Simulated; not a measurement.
**Several inputs for TiH8N2F6**

Cell: a COD entry whose atoms were relaxed with PBE, the cell held.

```cif
data_TiH8N2F6
_symmetry_space_group_name_H-M 'P-3m1'
_symmetry_Int_Tables_number 164
_cell_length_a 5.9200
_cell_length_b 5.9200
_cell_length_c 4.7020
_cell_angle_alpha 90.000
_cell_angle_beta 90.000
_cell_angle_gamma 120.000
loop_
_atom_site_label
_atom_site_type_symbol
_atom_site_symmetry_multiplicity
_atom_site_Wyckoff_symbol
_atom_site_fract_x
_atom_site_fract_y
_atom_site_fract_z
Ti Ti 1 a 0.0000 0.0000 0.0000
H2 H 2 d 0.6667 0.3333 0.9106
H4 H 6 i 0.7610 0.5220 0.6163
N N 2 d 0.6667 0.3333 0.6919
F F 6 i 0.3030 0.1515 0.2276
```

One atom of each set is listed.

Reference run. Method: Kohn–Sham DFT, PBE, plane waves and PAW, scalar-relativistic, 420 eV cutoff, Γ-centred 4×4×5 k-points, Fermi–Dirac smearing 0.02 eV.

It gives V_zz (10²¹ V/m²) F 4.53 (η 0.08), H2 3.12 (η 0.00), Ti 0.58 (η 0.00), among others. Each of these runs changes the input as listed (caps on SCF iterations aside):

A. hamiltonian.hubbard: not typed → {sites: [{species: Ti, l: d, u_eff: 8.0}], double_counting: fll}; hamiltonian.dispersion: not typed → d3bj
B. scf.max_iter: not typed → 1
C. scf.algorithm: not typed → density_mixing; magnetization: not typed → {spin_polarized: true}

(1) How does each run end, and how far do the gradients move?

Results:

(1) 

```
run   F V_zz (η)  H2 V_zz (η)  Ti V_zz (η)  largest change of a gradient tensor, all atoms           note
  A  6.46 (0.07)  3.11 (0.00)  0.63 (0.00)                                            1.94      converged
  B            –            –            –                                               –  not converged
  C  4.53 (0.08)  3.12 (0.00)  0.58 (0.00)                                            0.00      converged
```

Run A moves them most, on F (V_zz from 4.53 to 6.46). Run B holds a cap of too few SCF iterations.

In run A the shift comes from hamiltonian.hubbard: the other keys steer the path to self-consistency or leave the density as it is.

On the reference run: The lattice is static: at room temperature ammonium may turn and average the couplings of its hydrogen.

Cost: 4 timed runs behind this (inputs of 17 atoms; 1 unconverged or failed) lasted 3.3 to 29 s of wall time each, on one thread of Arm Neoverse V2. Launch command: `dft run input.yaml --threads 1 --pin off --max-ram 2560MiB --backend cpu --events-out ev --progress --plain --runs-dir out`. The hosts were shared, so the times are rough. The program was a development build.
